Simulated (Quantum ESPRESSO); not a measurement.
Input of a Quantum ESPRESSO 7.5 run:

The input pw.in:

```
&CONTROL
  calculation = 'vc-relax'
  prefix = 'pwscf'
  outdir = './tmp'
  pseudo_dir = './pseudo'
  tprnfor = .true.
  tstress = .true.
  disk_io = 'low'
  nstep = 40
  forc_conv_thr = 0.0004
  etot_conv_thr = 1d-05
/
&SYSTEM
  ibrav = 0
  A = 4.39571482
  nat = 2
  ntyp = 2
  ecutwfc = 84
  nbnd = 22
  occupations = 'smearing'
  smearing = 'fd'
  degauss = 0.00367493
/
&ELECTRONS
  conv_thr = 4d-10
  electron_maxstep = 120
  mixing_beta = 0.5
/
&IONS
  ion_dynamics = 'bfgs'
/
&CELL
  cell_dynamics = 'bfgs'
  press = 0
  press_conv_thr = 0.3
/
ATOMIC_SPECIES
Sb   121.7600 Sb.upf
As    74.9216 As.upf
CELL_PARAMETERS alat
   0.4624308458    0.2669845733    0.8455039629
  -0.4624308458    0.2669845733    0.8455039629
   0.0000000000   -0.5339691465    0.8455039629
ATOMIC_POSITIONS alat
Sb     0.0000000000    0.0000000000    1.9554010480
As     0.0000000000    0.0000000000    0.5811159137
K_POINTS automatic
8 8 8 0 0 0
```

Potentials or basis: PseudoDojo 0.4.1 SR LDA standard.

Launch:

```bash
$ OMP_NUM_THREADS=1 pw.x -in pw.in > pw.out
```

Predict the relaxed volume.

24.49 Å³/atom.

What does it give for the band gap on the k mesh?

None (metal or under the smearing width).

What does it give for the relaxed cell?

a = 4.182 Å, b = 4.182 Å, c = 4.182 Å, α = 57.69°, β = 57.69°, γ = 57.69°.

Final structure:
```
CELL_PARAMETERS angstrom
2.01781 1.16498 3.47311
-2.01781 1.16498 3.47311
0.00000 -2.32997 3.47311
ATOMIC_POSITIONS crystal
Sb 0.76629 0.76629 0.76629
As 0.23372 0.23372 0.23372
```

The run has no spin-orbit coupling, so splittings on Sb are missing.

Timing: the LDA cell relaxation behind this (2 atoms in its input) took 11 min (wall time) on one thread of Intel Xeon 6975P-C (Granite Rapids). The host was shared with other jobs.
